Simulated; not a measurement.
Write the native input for the program that does the following.

- Task: band structure
- Functional: PBE
- Potentials or basis: built-in PAW
- Cutoff: 420 eV (not typed: the program's choice for these potentials)
- k mesh: 7 × 7 × 7
- Occupations: fermi-dirac, width 0.05 eV
- Spin: no spin polarisation
- Path: [["G", "L", "B1"], ["B", "Z", "G", "X"], ["Q", "F", "P1", "Z"], ["L", "P"]]
- Points for each segment of the path: 10

The system is Al2O3.

```xyz
10
Lattice="2.3988 1.3849 4.4627 -2.3988 1.3849 4.4627 0.0000 -2.7699 4.4627" Properties=species:S:1:pos:R:3 pbc="T T T"
Al    0.0000    0.0000    9.2806
Al    0.0000    0.0000    4.1075
Al    0.0000    0.0000    6.6941
Al    0.0000    0.0000    0.0000
O    -0.6910   -1.2973    5.4640
O    -1.4690   -0.0502    7.9241
O     0.7780   -1.2471    7.9241
O    -0.7780    1.2471    5.4640
O     1.4690    0.0502    5.4640
O     0.6910    1.2973    7.9241
```

Measurements of this composition are mostly on another form, of space group No. 167.

These files were run (other wordings do the same):

input.yaml

```yaml
crystal:
  lattice:
    - [2.3988000139, 1.3849478338, 4.4627087]
    - [-2.3988000139, 1.3849478338, 4.4627087]
    - [0.0, -2.7698956675, 4.4627087]
  atoms:
    - { symbol: Al, position: [0.69319815, 0.69319815, 0.69319815] }
    - { symbol: Al, position: [0.30680185, 0.30680185, 0.30680185] }
    - { symbol: Al, position: [0.5, 0.5, 0.5] }
    - { symbol: Al, position: [0.0, 0.0, 0.0] }
    - { symbol: O, position: [0.10797252, 0.39603771, 0.72036147] }
    - { symbol: O, position: [0.27963853, 0.89202748, 0.60396229] }
    - { symbol: O, position: [0.60396229, 0.27963853, 0.89202748] }
    - { symbol: O, position: [0.39603771, 0.72036147, 0.10797252] }
    - { symbol: O, position: [0.72036147, 0.10797252, 0.39603771] }
    - { symbol: O, position: [0.89202748, 0.60396229, 0.27963853] }
hamiltonian:
  xc: pbe
  pseudopotentials: { kind: paw }
kpoints:
  mp_grid: { grid: [7, 7, 7] }
  band_path:
    path:
      - [[0.0, 0.0, 0.0], [0.5, 0.0, 0.0], [0.5, 0.2308730922, -0.2308730922]]
      - [[0.7691269078, 0.5, 0.2308730922], [0.5, 0.5, 0.5], [0.0, 0.0, 0.0], [0.3654365461, 0.0, -0.3654365461]]
      - [[0.6345634539, 0.3654365461, 0.0], [0.5, 0.5, 0.0], [0.6345634539, 0.6345634539, 0.2308730922], [0.5, 0.5, 0.5]]
      - [[0.5, 0.0, 0.0], [0.7691269078, 0.3654365461, 0.3654365461]]
    npoints: 10
scf:
  occupations: { method: fermi_dirac, width: 0.05 }
  n_extra_bands: 25
output:
  forces: true
  stress: true
  eigenvalues: true
  fatbands: false
```

Potentials or basis: built-in PAW.

Command:

```sh
$ dft run input.yaml --threads 4 --pin off --max-ram 11264MiB --backend cpu --events-out ev --progress --plain --runs-dir out
```

Results of the run:

The pressure is 8.0 GPa and the largest force is 0.249 eV/Å. The band gap on the k mesh is 6.07 eV, indirect (least direct gap 6.09 eV). The band gap along the path is 6.06 eV, indirect (least direct gap 6.09 eV).

Caveat: the pressure holds a Pulay correction of +0.8 GPa for the finite cutoff.

Wall time 12 s on 4 threads of Intel(R) Xeon(R) Processor @ 2.50GHz (Skylake/Cascade Lake), on a shared host, peak memory 0.54 GiB.
